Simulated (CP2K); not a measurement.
Runs of CP2K 2026.2 on SnAs. Symmetry: Fm-3m, No. 225, cubic system. Conventional cell: a = 5.681 Å, b = 5.681 Å, c = 5.681 Å, α = 90.00°, β = 90.00°, γ = 90.00°. Sn (site symmetry m-3m) is surrounded by 6 As at 2.84 Å. As (site symmetry m-3m) has 6 Sn at 2.84 Å as nearest neighbours. 

```csv
level,potentials or basis,smearing,EPS_DEFAULT,NGRIDS,points a segment of the path (NPOINTS),bands added on the path,CUTOFF of the grids,gap on the mesh (eV),pressure (GPa)
PBEsol,"POTENTIAL_UZH Sn GTH-PBE-q4, As GTH-PBE-q5; TZVP-MOLOPT-PBE-GTH basis",fermi-dirac 0.05 eV,1.0E-9,5,6,6,450 Ry,none,5.0
LDA,"GTH_POTENTIALS Sn GTH-PADE-q4, As GTH-PADE-q5; TZVP-MOLOPT-PBE-GTH basis",fermi-dirac 0.05 eV,1.0E-10,4,8,2,450 Ry,none,(b)
PBE,"POTENTIAL_UZH Sn GTH-PBE-q4, As GTH-PBE-q5; TZVP-MOLOPT-PBE-GTH basis",fermi-dirac 0.01 eV,1.0E-9,4,8,6,450 Ry,none,6.0
PBE,"POTENTIAL_UZH Sn GTH-PBE-q4, As GTH-PBE-q5; TZVP-MOLOPT-PBE-GTH basis",fermi-dirac 0.05 eV,1.0E-9,4,10,2,450 Ry,none,6.1
r2SCAN,"POTENTIAL_UZH Sn GTH-SCAN-q4, As GTH-SCAN-q5; TZVP-MOLOPT-SCAN-GTH basis",fermi-dirac 0.0259 eV,1.0E-10,5,6,2,675 Ry,none,(a)
TB-mBJ,"POTENTIAL_UZH Sn GTH-PBE-q4, As GTH-PBE-q5; TZVP-MOLOPT-PBE-GTH basis",fermi-dirac 0.05 eV,1.0E-9,5,10,6,675 Ry,none,-
```

Alike in all rows: task band structure; no spin polarisation; cell as given; k mesh 8 × 8 × 8.

**Question.** Estimate the missing entries.

**Answer.** (a) -1.1; (b) -0.7.

Caveats: spin-orbit coupling is left out, which moves the levels of the heavy elements; the basis of atomic orbitals isn't converged, which shifts pressures, moduli and gaps; the potentials were made for another functional, which shifts forces and pressure (some runs); this is a model potential without an energy functional, so only levels have meaning (some runs).

A k mesh can miss the band edges, and the runs leave out spin-orbit coupling on As, Sn.

A gap of «none» marks a metal or a gap under the smearing width.

Wall times with 2 atoms in the input: PBEsol band structure, 8.9 s; PBE band structure (2 runs), 9.7 to 10 s each; LDA band structure, 11 s; r2SCAN band structure, 23 s; TB-mBJ band structure, 32 s. They ran on 2 threads of Arm Neoverse V2. Launch command: `OMP_NUM_THREADS=2 cp2k.psmp -i snas_bands.inp -o snas_bands.out`. This isn't a like-for-like benchmark. The hosts were shared, so the times are rough.
